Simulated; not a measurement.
## Band structure of TiNi

```
Ti Ni
1.0
     3.01500    0.00000    0.00000
     0.00000    3.01500    0.00000
     0.00000    0.00000    3.01500
Ti Ni
1 1
Direct
  0.50000 0.50000 0.50000
  0.00000 0.00000 0.00000
```

Atom numbers follow the list: Ti1, Ni2.

The cell is COD entry 1100132, as deposited and not checked against the literature; nothing was relaxed.

Other magnetic orders may lie lower; this is the state that the run reached.

Method: DFT, r2SCAN, all-electron LAPW, scalar-relativistic.

Numerical set-up: a Γ-centred 12×12×12 k mesh, Fermi–Dirac smearing of 0.05 eV, basis error target 1 meV/atom, spin-polarised from start moments Ni2 1.5 μB, ending with a cell moment of 0.41 μB.

Points in fractions of the reciprocal vectors of this cell: Γ (0, 0, 0), X (0, 0.5, 0), M (0.5, 0.5, 0), R (0.5, 0.5, 0.5). The path joins them by straight lines in the order Γ–X–M–Γ–R–X–R–M; legs that retrace an earlier one aren't tabulated. Energies are in eV from the Fermi level.

Task: Metal or insulator at this level of theory?

Result: No gap opens: metallic or semimetallic.

Task: Tabulate bands 12 to 18 of the spin-up channel, counted from the lowest band of the run, along the path.

Result: 
```tsv
k (1/Å)	point	band 12	band 13	band 14	band 15	band 16	band 17	band 18
0.00	Γ	-2.04	-2.04	-2.04	0.32	0.32	2.53	2.53
0.21		-2.06	-2.06	-2.01	0.24	0.34	2.28	2.28
0.42		-2.09	-2.09	-1.94	0.01	0.36	1.72	1.72
0.63		-2.13	-2.13	-1.85	-0.33	0.14	1.14	1.14
0.83		-2.16	-2.16	-1.77	-0.68	-0.44	0.73	0.73
1.04	X	-2.16	-2.16	-1.74	-0.85	-0.80	0.58	0.58
1.25		-2.23	-2.19	-1.89	-0.87	-0.61	0.69	0.79
1.46		-2.40	-2.22	-1.99	-0.98	-0.09	0.86	1.24
1.67		-2.53	-2.37	-1.31	-1.05	0.46	0.84	1.73
1.88		-2.74	-1.76	-1.02	-0.37	0.53	0.82	2.09
2.08	M	-2.81	-1.46	-0.88	0.22	0.22	0.83	2.22
2.38		-2.63	-1.92	-1.51	-0.13	0.34	0.83	1.96
2.67		-2.54	-2.27	-2.20	-0.08	0.40	0.54	1.47
2.97		-2.30	-2.22	-1.90	0.11	0.36	0.95	1.43
3.26		-2.11	-2.08	-1.96	0.23	0.33	2.02	2.07
3.56	Γ	-2.04	-2.04	-2.04	0.32	0.32	2.53	2.53
3.92		-2.13	-2.13	-1.93	0.27	0.27	1.70	2.22
4.28		-2.42	-2.42	-2.21	0.32	0.32	1.17	1.51
4.64		-2.79	-2.74	-2.74	-0.10	-0.10	1.58	1.58
5.00		-2.66	-2.44	-2.44	-0.99	-0.99	2.51	2.51
5.36	R	-2.28	-2.28	-2.28	-1.43	-1.43	3.02	3.02
5.66		-2.58	-2.53	-2.02	-1.32	-1.04	2.52	2.82
5.95		-2.80	-2.66	-1.72	-1.16	-0.39	1.53	2.31
6.25		-2.70	-2.43	-1.86	-1.02	0.16	0.49	2.11
6.54		-2.40	-2.10	-2.02	-0.90	-0.40	0.49	1.24
6.84	X	-2.16	-2.16	-1.74	-0.85	-0.80	0.58	0.58
8.31	R	-2.28	-2.28	-2.28	-1.43	-1.43	3.02	3.02
8.52		-2.71	-2.11	-2.11	-1.44	-1.22	2.68	3.01
8.73		-2.93	-1.66	-1.66	-1.44	-1.00	1.98	2.99
8.93		-2.89	-1.45	-1.00	-1.00	-0.91	1.35	2.97
9.14		-2.84	-1.46	-0.89	-0.24	-0.24	0.96	2.83
9.35	M	-2.81	-1.46	-0.88	0.22	0.22	0.83	2.22
```

The run behind this (2 atoms in its input) took 56 s (wall time) on one thread (processor not recorded). The program was a development build.
